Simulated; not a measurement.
## YbS: levels with and without spin–orbit coupling

```
Yb S
1.0
     0.00000    2.83850    2.83850
     2.83850    0.00000    2.83850
     2.83850    2.83850    0.00000
Yb S
1 1
Cartesian
  2.8385 2.8385 2.8385
  0.0000 0.0000 0.0000
```

Atoms are numbered in the order listed.

The geometry is COD entry 1538573, unchecked; take it as a test cell.

Semilocal functionals without a Hubbard term describe localised f shells poorly; where the shell is localised, the real material differs.

Levels of theory: DFT, PBE, all-electron LAPW, scalar-relativistic; DFT, PBE, all-electron LAPW, Dirac equation with spin-orbit coupling.

Settings: a Γ-centred 10×10×10 k mesh, Fermi–Dirac smearing of 0.08 eV, basis error target 0.25 meV/atom, no spin polarisation.

Levels between -6 and 4 eV, each run counted from its own valence-band top where it has a gap, else its Fermi level. Scalar levels are listed once for both spins; with the coupling every spinor state is counted. Levels near the edges of the range can cross them.

(1) At Γ (0.000, 0.000, 0.000) the scalar-relativistic levels are -2.96 (×3), -0.52, -0.41 (×3), -0.17 (×3), 0.88, 1.53 (×3), 2.47 (×2). What are they with spin–orbit coupling?

(2) At W (0.500, 0.250, 0.750) the scalar-relativistic levels are -4.59, -4.44 (×2), -0.50 (×2), -0.46 (×2), -0.44, -0.42, -0.39, 2.38 (×2), 3.30. What are they with spin–orbit coupling?

(3) At K (0.375, 0.375, 0.750) the scalar-relativistic levels are -4.79, -4.65, -3.86, -0.53, -0.48 (×2), -0.45 (×2), -0.42, -0.37, 0.99, 3.87. What are they with spin–orbit coupling?

Results:

(1) -3.26 (×2), -3.16 (×4), -1.69 (×2), -1.43 (×4), -0.37 (×2), -0.20 (×4), -0.09 (×2), 0.67 (×2), 1.23 (×4), 1.37 (×2), 2.23 (×4).

(2) -4.79 (×2), -4.76 (×2), -4.53 (×2), -1.69 (×2), -1.69 (×2), -1.66 (×2), -0.38 (×2), -0.37 (×2), -0.36 (×2), -0.31 (×2), 2.10 (×2), 2.17 (×2), 3.07 (×2).

(3) -5.04 (×2), -4.83 (×2), -4.06 (×2), -1.69 (×2), -1.68 (×2), -1.65 (×2), -0.40 (×2), -0.36 (×2), -0.36 (×2), -0.31 (×2), 0.76 (×2), 3.62 (×2).

Run times: of two timed runs behind this (inputs of 2 atoms), the shorter took 35 s of wall time and the longer 5.5 min, on one thread (processor not recorded). The program was a development build.
